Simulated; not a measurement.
A crystal relaxed with r2SCAN has space group P6_3/mmc (No. 194) and a = 3.566 Å, c = 14.840 Å.

```tsv
atom	site	x	y	z
Na	2a	0.0000	0.0000	0.0000
Nb	2b	0.0000	0.0000	0.2500
Xx	4f	0.3333	0.6667	0.1395
```

With r2SCAN the valence top lies at Γ and the conduction bottom at K–Γ (0.54 of the way from K), 0.70 eV higher; the smallest vertical gap, at H, is 1.31 eV. HSE06 gives an indirect gap of 0.98 eV, from Γ to K–Γ (0.54 of the way from K); the least direct gap is 1.53 eV at H. With PBE the valence top lies at Γ and the conduction bottom at K–Γ (0.50 of the way from K), 0.53 eV higher; the smallest vertical gap, at K–Γ (0.70 of the way from K), is 1.23 eV. Meshes: r2SCAN 12×12×2, HSE06 6×6×2, PBE 12×12×2.

Task: Which element is Xx?
A. Te
B. O
C. S
D. Se

Result: D. Xx is Se: an 8-atom cell of NaNbSe2 (P6_3/mmc) from a materials database. Na has 6 Se at 2.92 Å; Nb has 6 Se at 2.63 Å; Se has 3 Nb at 2.63 Å and 3 Na at 2.92 Å.

No spin polarisation and no zero-point or thermal motion.

The runs are scalar-relativistic, without spin-orbit coupling.

Where an edge lies off the special points, it is a point of the mesh or the k point where a search put PBE's edge or least direct gap, reused for the other functionals, whose own edges may lie a little apart.

The meshes of the hybrids are coarse, so their gaps aren't converged to the digits shown.

Cost: 6 timed runs behind this (inputs of 8 atoms) took 8.4 s to 2.7 min of wall time each (median 31 s), on 4 threads of Arm Neoverse V2. Of these: PBE band structure, 8.4 s; r2SCAN single point, 11 s; PBE relaxation, 21 s; r2SCAN relaxation, 42 s; HSE06 single point, 2.7 min. Each time covers all that its run computed. The hosts were shared, so the times are rough. The program was a development build.
